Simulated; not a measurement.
# YTe: one input, then a changed one

The cell is COD entry 9008769, as deposited and not checked against the literature; nothing was relaxed.

First run: DFT, PBE, all-electron LAPW, non-relativistic.

Command: `dft run input.yaml --threads 1 --pin off --max-ram 2048MiB --backend cpu --events-out ev --progress --plain --runs-dir out` The run took about 10 s on 1 thread of a shared machine.

```yaml
crystal:
  lattice:
    - [0.0, 3.0475, 3.0475]
    - [3.0475, 0.0, 3.0475]
    - [3.0475, 3.0475, 0.0]
  atoms:
    - { symbol: "Y", position: [0.0, 0.0, 0.0] }
    - { symbol: Te, position: [0.5, 0.5, 0.5] }
kpoints:
  mp_grid: { grid: [12, 12, 12] }
  band_path:
    path:
      - [0.0, 0.0, 0.0]
      - [0.5, 0.0, 0.5]
      - [0.625, 0.25, 0.625]
      - [0.375, 0.375, 0.75]
      - [0.0, 0.0, 0.0]
      - [0.5, 0.5, 0.5]
      - [0.5, 0.25, 0.75]
      - [0.5, 0.0, 0.5]
    npoints: 5
scf:
  occupations: { method: fermi_dirac, width: 0.05 }
hamiltonian:
  xc: pbe
  pseudopotentials:
    kind: all_electron
    lapw: { basis_error: 0.0005 }
    relativity: none
output:
  forces: true
  stress: true
  eigenvalues: true
```

Result: converged; pressure 3.34 GPa; 9 SCF iterations.

Spin polarisation is left out, and whether a magnetic state lies lower isn't shown here.

No spin–orbit coupling, which matters for the heavy atoms here.

The input is then changed:

```diff
@@ -8,5 +8,5 @@
     - { symbol: Te, position: [0.5, 0.5, 0.5] }
 kpoints:
-  mp_grid: { grid: [12, 12, 12] }
+  mp_grid: { grid: [12, 12, 12], shift: [0.5, 0.5, 0.5] }
   band_path:
     path:
@@ -23,9 +23,10 @@
   occupations: { method: fermi_dirac, width: 0.05 }
 hamiltonian:
-  xc: pbe
+  xc: rpbe
   pseudopotentials:
     kind: all_electron
     lapw: { basis_error: 0.0005 }
     relativity: none
+  hubbard: { sites: [{ species: "Y", l: d, u_eff: 5.0 }], double_counting: fll }
 output:
   forces: true
```

Problem. What does the second run give?

Solution. It converged; pressure 11.01 GPa; 9 SCF iterations.

The results part of its log:

```
SCF 1 converged in 9 iterations: F = -270689.613365 eV  dr2 = 6.85e-8
NSCF: frozen V_eff on 36 k-points
SCF converged after 9 iterations
Free energy (F): -270689.613365 eV
Harris-Foulkes:  -270689.613365 eV  (|F-HF|=2.55e-8)
Internal energy: -270689.602240 eV  (E = F + TS)
E sigma→0 (E₀):  -270689.607803 eV
Entropy (-TS):   -0.011126 eV (-5.563 meV/atom)
Fermi energy:    15.633276 eV
--- Per-component energies (eV) ---
  E_band       = -4039.787699
  E_kinetic    = 270587.983024
  E_xc         = -7601.566363
  E_hubbard    = 4.171674  (on-site DFT+U / exact-exchange correction)
  E_vhub       = 3.048927  (the Hubbard potential's part of the band-sum identity)
  E_electrostatic = -533680.190574  (all electrons and nuclei)
  E_smearing   = -0.011126  (= −TS)
  E_closure    = 0.000000  (closes the sum)
  E_atoms      = -270684.049572  (free atoms, spherical and without spin; not in F)
  Σ components = -270689.613365   (vs F -270689.613365, Δ=0.00e0)
  Basis errors (estimates in eV, not in F): energy 1.8e-4 per atom: plane waves 1.5e-4 (8.1e-5 summed), levels above the bands 2.5e-40, relativity 0.0e0, radial functions 2.2e-5, core shells 5.1e-7; eigenvalues (radial functions only) 5.8e-7; not estimated: angular momenta, meshes, grids; target (lapw.basis_error) 5.0e-4; muffin-tin radii Y 1.498 Å, Te 1.549 Å
--- Forces (eV/Å), atoms counted from 1 ---
  atom   1  Y      0.00000000    -0.00000000    -0.00000000
  atom   2  Te    -0.00000000     0.00000000     0.00000000
  max |Σ_I F_I| component: 1.31e-30 eV/Å
--- Stress (GPa, compression-positive) ---
       11.011968       0.010704       0.010704
        0.010704      11.011968       0.010704
        0.010704       0.010704      11.011968
  P = ⅓ Tr σ = 11.0120 GPa (110.120 kbar)
--- Band table (eV; the first three rows and the last of 182) ---
  k-point 0: bands = ["-264.8644", "-264.8642", "-264.8642", "-135.5208", "-135.5208", "-135.5180", "-135.5180", "-135.5180", "-133.1219", "-92.7848", "-92.7846", "-92.7846", "-27.6947", "-24.7335", "-24.7335", "-24.7061", "-24.7060", "-24.7060", "-9.3753", "-9.3729", "-9.3729", "2.5809", "12.5576", "12.6257", "12.6257", "15.4696", "15.4702", "15.4702", "16.0583", "16.0583", "17.4812"]
  k-point 1: bands = ["-264.8643", "-264.8642", "-264.8642", "-135.5208", "-135.5208", "-135.5180", "-135.5180", "-135.5180", "-133.1219", "-92.7846", "-92.7846", "-92.7844", "-27.6939", "-24.7339", "-24.7336", "-24.7061", "-24.7061", "-24.7060", "-9.3857", "-9.3754", "-9.3720", "2.6733", "12.0275", "12.3735", "12.4538", "15.5373", "15.5533", "15.7128", "16.2314", "16.5265", "17.9593"]
  k-point 2: bands = ["-264.8643", "-264.8642", "-264.8642", "-135.5208", "-135.5208", "-135.5180", "-135.5180", "-135.5180", "-133.1218", "-92.7844", "-92.7842", "-92.7839", "-27.6915", "-24.7346", "-24.7341", "-24.7062", "-24.7062", "-24.7061", "-9.4112", "-9.3770", "-9.3719", "2.8930", "11.1446", "11.9720", "12.0550", "15.6769", "15.7832", "16.0091", "16.8671", "17.3342", "18.8176"]
  k-point 181: bands = ["-264.8643", "-264.8642", "-264.8642", "-135.5208", "-135.5208", "-135.5180", "-135.5180", "-135.5180", "-133.1203", "-92.7838", "-92.7827", "-92.7825", "-27.6792", "-24.7365", "-24.7360", "-24.7068", "-24.7063", "-24.7062", "-9.4985", "-9.3823", "-9.3776", "3.9268", "8.8059", "10.9893", "11.0907", "16.5966", "17.2180", "17.3243", "17.5151", "18.9233", "19.1482"]
Occupation matrices written to <dir>
```
